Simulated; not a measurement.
(100) slab cut from the bulk of Ti$_{2}$O, P-3m1 (No. 164); the slab's formula is Ti2O:

```
CELL_PARAMETERS angstrom
2.97897 0.00000 0.00000
0.00000 4.80530 0.00000
0.00000 0.00000 27.03937
ATOMIC_POSITIONS crystal
Ti 0.00000 0.73383 0.27737
O 0.50000 0.00000 0.30918
Ti 0.00000 0.26617 0.34098
Ti 0.50000 0.73383 0.37278
O 0.00000 0.00000 0.40459
Ti 0.50000 0.26617 0.43639
Ti 0.00000 0.73383 0.46820
O 0.50000 0.00000 0.50000
Ti 0.00000 0.26617 0.53180
Ti 0.50000 0.73383 0.56361
O 0.00000 0.00000 0.59541
Ti 0.50000 0.26617 0.62722
Ti 0.00000 0.73383 0.65902
O 0.50000 0.00000 0.69082
Ti 0.00000 0.26617 0.72263
```

All numbers below come from an electronic-structure code, DFT PBE, scalar-relativistic, plane waves, PAW. Plane waves to 420 eV, a k mesh through Γ of 12×7×1 on the computed 15-atom cell and Gaussian smearing (0.10 eV); no spin polarisation. The cell repeats along c with a dipole correction in the vacuum.

(1) What forces act on the atoms?

Spin polarisation was left out, and a magnetic state may lie lower.

Results:

(1)
```json
{"atom": "Ti1", "Fx (eV/Å)": "0.000", "Fy (eV/Å)": "0.850", "Fz (eV/Å)": "1.273"}
{"atom": "O2", "Fx (eV/Å)": "0.000", "Fy (eV/Å)": "-0.569", "Fz (eV/Å)": "-0.059"}
{"atom": "Ti3", "Fx (eV/Å)": "0.000", "Fy (eV/Å)": "-0.540", "Fz (eV/Å)": "-0.986"}
{"atom": "Ti4", "Fx (eV/Å)": "0.000", "Fy (eV/Å)": "0.136", "Fz (eV/Å)": "-0.290"}
{"atom": "O5", "Fx (eV/Å)": "0.000", "Fy (eV/Å)": "0.104", "Fz (eV/Å)": "-0.086"}
{"atom": "Ti6", "Fx (eV/Å)": "0.000", "Fy (eV/Å)": "0.010", "Fz (eV/Å)": "0.095"}
{"atom": "Ti7", "Fx (eV/Å)": "0.000", "Fy (eV/Å)": "0.003", "Fz (eV/Å)": "0.017"}
{"atom": "O8", "Fx (eV/Å)": "0.000", "Fy (eV/Å)": "0.000", "Fz (eV/Å)": "0.000"}
{"atom": "Ti9", "Fx (eV/Å)": "0.000", "Fy (eV/Å)": "-0.003", "Fz (eV/Å)": "-0.017"}
{"atom": "Ti10", "Fx (eV/Å)": "0.000", "Fy (eV/Å)": "-0.010", "Fz (eV/Å)": "-0.095"}
{"atom": "O11", "Fx (eV/Å)": "0.000", "Fy (eV/Å)": "-0.104", "Fz (eV/Å)": "0.086"}
{"atom": "Ti12", "Fx (eV/Å)": "0.000", "Fy (eV/Å)": "-0.136", "Fz (eV/Å)": "0.290"}
{"atom": "Ti13", "Fx (eV/Å)": "0.000", "Fy (eV/Å)": "0.540", "Fz (eV/Å)": "0.986"}
{"atom": "O14", "Fx (eV/Å)": "0.000", "Fy (eV/Å)": "0.569", "Fz (eV/Å)": "0.059"}
{"atom": "Ti15", "Fx (eV/Å)": "0.000", "Fy (eV/Å)": "-0.850", "Fz (eV/Å)": "-1.273"}
```

Cost: 1 run of about 2.9 core-minutes, on AMD EPYC 7R43 (Zen 3) (shared hosts).